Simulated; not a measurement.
# KIO3: an axial (c/a) deformation path

An exercise on one series of results from a longer session: the logs are not shown, and one member is left open.

Method: DFT PBEsol, scalar-relativistic, plane waves, PAW.

### Starting point

Symmetry: R3, No. 146, trigonal system. The conventional cell has a = 6.310 Å, b = 6.310 Å, c = 8.037 Å, α = 90.00°, β = 90.00°, γ = 120.00°. K (site symmetry 3) is surrounded by 9 O at 2.99 to 3.26 Å. I (site symmetry 3) has 3 O at 1.84 Å as nearest neighbours. O (site symmetry 1) has 1 I at 1.84 Å as nearest neighbours.

As a file:

```
K I O
1.0
     3.15510    1.82160    2.67900
    -3.15510    1.82160    2.67900
     0.00000   -3.64319    2.67900
K I O
1 1 3
Direct
  0.50579 0.50579 0.50579
  0.00474 0.00474 0.00474
  0.59998 0.03538 0.05734
  0.03538 0.05734 0.59998
  0.05734 0.59998 0.03538
```

It goes back to an entry of the Materials Project, which need not be the stable form.

The cell is taken as given, not relaxed at this level.

Set-up of the first run:

At fixed volume and fractional coordinates, lengths along (0.000, 0.000, 1.000) are scaled against those across it; ρ is that ratio over its starting value.

The input, input.yaml:

```yaml
crystal:
  lattice:
    - [3.3307344483, 1.9230004304, 2.4039120097]
    - [-3.3307344483, 1.9230004304, 2.4039120097]
    - [0.0, -3.8460008607, 2.4039120097]
  atoms:
    - { symbol: K, position: [0.505789, 0.505789, 0.505789] }
    - { symbol: I, position: [0.004742, 0.004742, 0.004742] }
    - { symbol: O, position: [0.599984, 0.035378, 0.057337] }
    - { symbol: O, position: [0.035378, 0.057337, 0.599984] }
    - { symbol: O, position: [0.057337, 0.599984, 0.035378] }
basis:
  ecutwfc: 420
kpoints:
  mp_grid: { grid: [6, 6, 6] }
hamiltonian:
  xc: pbesol
scf:
  occupations: { method: gaussian, width: 0.05 }
output:
  forces: true
  stress: true
  eigenvalues: true
```

Started as:

```bash
dft run input.yaml --threads 1 --pin off --max-ram 1228MiB --backend cpu --events-out ev --progress --plain --runs-dir out
```

Among the steps run: At ρ = 0.850; At ρ = 1.200; At ρ = 0.920; ρ = 1.100; Point ρ = 0.960; Point ρ = 1.050.

One of the session's tables, all rows but one given; the rest of the session is left out.

```
    ρ  ΔE (meV/atom)  pressure (GPa)  gap on the mesh (eV)
0.850           66.0            -5.4                  2.60
0.920           18.8            -3.9                  2.55
0.960              ?               ?                     ?
1.000            0.0            -2.4                  2.51
1.050            3.2            -1.6                  2.49
1.100           15.7            -0.8                  2.48
1.200           64.0             0.4                  2.50
```

**Question.** Estimate the row for ρ = 0.960.

Worked estimate for «ΔE (meV/atom)». A straight line through the neighbours (0.920, 18.8) and (1.000, 0.0) gives 18.8 + (0.0 − 18.8) × (0.960 − 0.920) / (1.000 − 0.920) = 9.4; a parabola fitted to 4 rows on both sides gives 5.0.

**Answer.** ΔE (meV/atom): 5.4; pressure (GPa): -3.1; gap on the mesh (eV): 2.52. In «ΔE (meV/atom)» the line misses by +4.0 and the parabola by -0.4.

Timing: 6 of the runs behind this (PBEsol single point; inputs of 5 atoms) took 6.1 to 6.8 s of wall time each (median 6.5 s), on one thread (processor not recorded). The program was a development build.
